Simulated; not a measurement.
This script for a displacement scan with seeded SCF runs of CdO, space group Fm-3m with the program through its Python package holds a mistake.

`walk_cdo.py`
```python
"""Move one atom of CdO step by step, each SCF seeded by the last."""

import logging
import sys

import dft as az
import numpy as np
from tabulate import tabulate

logging.basicConfig(stream=sys.stdout, format="[%(levelname)s] %(message)s")
logger = logging.getLogger("run")
logger.setLevel(logging.INFO)


def main() -> None:
    lattice = az.Lattice.of(
        (0.0, 2.3495, 2.3495),
        (2.3495, 0.0, 2.3495),
        (2.3495, 2.3495, 0.0),
    )
    sites = [
        ("Cd", (0.0, 0.0, 0.0)),
        ("O", (0.5, 0.5, 0.5)),
    ]
    cell = az.Crystal(lattice=lattice)
    for symbol, position in sites:
        cell = cell.atom(symbol, position)

    start = np.array(cell.resolved().sites[1].position)
    previous, rows = None, []
    for step in range(4):
        target = start + step * 0.01 * np.eye(3)[0]
        calc = (
            cell.move(1, to=target).calculation()
            .kpoints(5)
            .occupations(az.OccupationsMethod.FIXED)
            .functional("PBEsol")
            .forces()
        )
        session = calc.session()
        if previous is not None:
            session.seed_next_step(previous)
        previous = session.plan(retain="wavefunctions").execute()
        summary = previous.report
        shift = float(np.linalg.norm((target - start) @ np.array(summary["lattice"]["cell_ang"])))
        rows.append((step, shift, summary["lagrangian_ev"], float(np.linalg.norm(summary["forces_ev_ang"][1])), summary["n_iterations"], summary["n_symmetry_ops"]))
    rows = [(row[0], row[1], 1000 * (row[2] - rows[0][2]), *row[3:]) for row in rows]
    print(tabulate(rows, headers=["step", "moved A", "dE meV", "force on it eV/A", "iterations", "symmetry operations"], floatfmt=".4f", tablefmt="pipe"))


if __name__ == "__main__":
    main()
```

Output of `python walk_cdo.py`:
```text
DeckWarning: basis.ecutwfc = 420 eV, auto-derived from the records' recommended cutoffs: set by Cd (normal level)
RunWarning: iter 1: σ=0 fill of 13 bands saw a band overlap (occupied 12.6419 eV > unoccupied 12.0964 eV) — on an unconverged iterate often a transient of an unconverged empty band; one that stands at the close is told there (band_overlap_at_count); if the run fails to converge, the spectrum is likely genuinely metallic at σ=0 — use a smearing of finite width or the tetrahedron method (which not every kind of run takes: see the entry of scf.occupations.method in the input reference), with at [...]
RunWarning: the bands overlap at the fill by count (13 filled at each k-point of a channel): the highest filled level, 12.428697 eV at k-index 2, stands 0.3989 eV over the lowest empty one, 12.029755 eV at k-index 0, so that a fill of the lowest levels lies lower and no gap is reported. A metal, or a carrier in a host's bands, wants a smearing of finite width or the tetrahedron method (`scf.occupations.method`). A defect's level that its images broaden is meant whole, and this fill is then the [...]
|   step |   moved A |   dE meV |   force on it eV/A |   iterations |   symmetry operations |
|-------:|----------:|---------:|-------------------:|-------------:|----------------------:|
|      0 |    0.0000 |   0.0000 |             0.0000 |            6 |                    48 |
|      1 |    0.0332 |   1.7441 |             0.1052 |            5 |                     4 |
|      2 |    0.0665 |   7.0044 |             0.2120 |            5 |                     4 |
|      3 |    0.0997 |  15.8634 |             0.3220 |            7 |                     4 |
```
(Warnings from the package without file and line, shortened, repeats left out.)

The script ran to its end, but the result can't be trusted. Why?

The fault: fixed occupations, though the bands overlap at this level of theory. The change:

```diff
--- before
+++ after
@@ -35,3 +35,3 @@
             .kpoints(5)
-            .occupations(az.OccupationsMethod.FIXED)
+            .occupations("fermi_dirac", width=0.05)
             .functional("PBEsol")
```

With that change:

```console
$ python walk_cdo.py
DeckWarning: basis.ecutwfc = 420 eV, auto-derived from the records' recommended cutoffs: set by Cd (normal level)
|   step |   moved A |   dE meV |   force on it eV/A |   iterations |   symmetry operations |
|-------:|----------:|---------:|-------------------:|-------------:|----------------------:|
|      0 |    0.0000 |   0.0000 |             0.0000 |            6 |                    48 |
|      1 |    0.0332 |   1.7668 |             0.1065 |            6 |                     4 |
|      2 |    0.0665 |   7.0918 |             0.2144 |            6 |                     4 |
|      3 |    0.0997 |  16.0475 |             0.3253 |            6 |                     4 |
```
(Warnings from the package without file and line.)

Caveats:
- For a metal this mesh is far too coarse, so the numbers only illustrate the procedure.
- The starting cell is as deposited in a crystallographic database; the results hold for this polymorph, which needn't be the stable one.
- The first step keeps the crystal's symmetry; the moved atom lowers it.
- Hardware and time: 4.6 s on 1 thread of Intel(R) Xeon(R) Platinum 8375C CPU @ 2.90GHz (Ice Lake) (shared host), peak memory 0.39 GiB.
